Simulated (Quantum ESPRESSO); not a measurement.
# MnSe under changes of volume

One of the cells (24.642 Å³/atom); the others are scaled copies at fixed shape and fractional positions:

```
Se Mn
1.0
     0.00000    2.91000    2.91000
     2.91000    0.00000    2.91000
     2.91000    2.91000    0.00000
Se Mn
1 1
Cartesian
  4.3650 4.3650 4.3650
  0.0000 0.0000 0.0000
```

```yaml
Program: Quantum ESPRESSO 7.5
Functional: PBEsol
Potentials_or_basis: PseudoDojo 0.4.1 SR PBEsol standard
Cutoff: 1306 eV
Density_cutoff: 5225 eV
k_mesh: 8 × 8 × 8
Occupations: fermi-dirac, width 0.05 eV
Spin: collinear spin, ferromagnetic start
Starting_moments: "[0.0, 4.0] μB"
```

```csv
volume (Å³/atom),energy over the lowest point (meV/atom),pressure (GPa),moment (μB per cell)
23.164,14.56,2.9,4.76
23.656,6.57,2.0,4.83
24.149,?,?,?
24.642,0.00,0.0,4.89
25.135,1.22,-0.9,4.93
25.628,4.57,-1.6,4.96
26.121,10.31,-2.4,4.98
```

What does the run at 24.149 Å³/atom give?

Energy over the lowest point 1.58 meV/atom; pressure 1.0 GPa; moment 4.87 μB per cell.

Worked out: A Birch-Murnaghan fit of order 3 (a polynomial in V^(-2/3)) to the other rows has its minimum at 24.70 Å³/atom with B0 = V·E''(V) = 44 GPa and B' = 4.1. It gives 1.80 meV/atom at 24.149 Å³/atom, against the run's 1.58, and -dE/dV = 1.0 GPa, against 1.0. A parabola through the other rows of the moment, of slope 0.0829 μB per Å³/atom there, gives 4.86 μB, against the run's 4.87.

Energies are extrapolated to zero smearing.

Caveats: a cell with one magnetic atom can't hold antiferromagnetic order, which such compounds often take.

Cost: 7 timed runs behind this (PBEsol single point; inputs of 2 atoms) took 2 to 2.5 min of wall time each (median 2.3 min), on one thread of Arm Neoverse V2. Launch command: `OMP_NUM_THREADS=1 pw.x -in pw.in > pw.out`. The hosts were shared with other jobs, which can slow a run.
